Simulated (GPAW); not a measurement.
Runs of GPAW 26.7.0 on SiC (Moissanite 3C). It takes space group F-43m (No. 216, cubic). The conventional cell has a = 4.358 Å, b = 4.358 Å, c = 4.358 Å, α = 90.00°, β = 90.00°, γ = 90.00°. Si (site symmetry -43m) has 4 C at 1.89 Å as nearest neighbours. C (site symmetry -43m) is surrounded by 4 Si at 1.89 Å. 

```csv
task,level,potentials or basis,k mesh,cutoff (eV),maxiter,band path,band points,grid spacing,mesh quality,gap on the mesh (eV),V0 of scaled cells (Å³/atom),B0 (GPa)
band structure,PBE,"GPAW PAW data sets (gpaw-data 1.2.1), lcao:dzp",10 × 10 × 10,-,150,"GXWKGLUWLK,UX",100,0.16 Å,not flagged,(b),-,-
equation of state,PW91,"PAW data sets generated in the run's folder for this functional, pw",10 × 10 × 10,800,150,-,-,-,not flagged,-,10.55,(c)
band structure,vdW-DF-cx,"GPAW PAW data sets (gpaw-data 1.2.1), pw",10 × 10 × 10,800,150,"GXWKGLUWLK,UX",100,-,not flagged,1.33,-,-
band structure,PBE,"GPAW PAW data sets (gpaw-data 1.2.1), fd",10 × 10 × 10,-,150,"GXWKGLUWLK,UX",100,0.2 Å,not flagged,1.36,-,-
single point,PBE0-1/3,"GPAW PAW data sets (gpaw-data 1.2.1), pw",5 × 5 × 5,600,60,-,-,-,coarse,(a),-,-
equation of state,PBE,"GPAW PAW data sets (gpaw-data 1.2.1), fd",10 × 10 × 10,-,150,-,-,0.16 Å,not flagged,-,10.56,212
band structure,LDA,"the program's PAW data sets (release 1.2.1) made for this functional, pw",10 × 10 × 10,800,150,"GXWKGLUWLK,UX",100,-,not flagged,1.31,-,-
band structure,optPBE-vdW,"GPAW PAW data sets (gpaw-data 1.2.1), pw",10 × 10 × 10,800,150,"GXWKGLUWLK,UX",60,-,not flagged,1.53,-,-
```

Alike in all rows: no spin polarisation; cell as given; smearing fermi-dirac 0.05 eV.

Q: Fill in the values left out.

A: (a) 4.03; (b) 1.38; (c) 213.

Caveats: some runs use coarse meshes; the PAW data sets were made with another functional, which shifts forces and pressure a little (some runs); the basis of atomic orbitals isn't converged, which shifts pressures, moduli and gaps (some runs); an odd mesh through Γ misses points on the zone boundary, where band edges often lie (some runs).

Wall-clock times with 2 atoms in the input: optPBE-vdW band structure, 17 s; vdW-DF-cx band structure, 18 s; LDA band structure, 21 s; PW91 equation of state, 62 s; PBE equation of state, 96 s; PBE band structure (2 runs), 24 s to 2.9 min each; PBE0-1/3 single point, 16 min. They ran on one thread of AMD EPYC 9R14 (Zen 4) or Arm Neoverse V2. The times give a sense of scale, and aren't a controlled comparison. The hosts were shared with other jobs.
